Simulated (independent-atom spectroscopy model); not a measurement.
Simulated characterisation of CeGe₂Ir₂

Density 12.261 g/cm³ (from a cell in the Crystallography Open Database); formula mass 670 g/mol; mass fractions Ce 20.9 %, Ge 21.7 %, Ir 57.4 %.

**Electron backscattering and penetration.** Monte Carlo simulation with 6000 electron tracks, free-atom Dirac elastic cross sections and the Joy-Luo stopping power; no straggling, secondaries or channelling.

Beam tilt 70° from the normal.

```
beam (keV)  backscatter coefficient  mean exit energy / beam energy  depth holding 99 % of tracks (nm)  median deposition depth (nm)  radius holding 90 % of exits (nm)
         2                     0.62                            0.77                                 25                           4.6                                 14
         3                     0.64                            0.79                                 42                           8.6                                 24
         7                     0.65                            0.82                                140                            32                                 77
```

**Microprobe k-ratios.** Simulated microprobe data: single-scattering Monte Carlo (8000 tracks, Dirac elastic cross sections, Joy-Luo stopping), k-ratios against notional pure-element standards, absorption on the way out, no fluorescence or Coster-Kronig feeding. H to Be give no line.

Beam 10 keV at normal incidence, take-off angle 40°.

```tsv
line	mass share (%)	k-ratio	k / mass fraction	escaping fraction	mean depth (nm)
Ce Lα	20.9	0.208	0.99	0.95	54
Ge Lα	21.7	0.184	0.85	0.62	81
Ir Mα	57.4	0.492	0.86	0.79	75
```

Timing: of two timed runs behind this (inputs of 10 atoms), the shorter took 0.3 s of wall time and the longer 0.44 s, on one thread of Intel Xeon at 2.6 GHz (Ice Lake). The hosts were shared with other jobs.
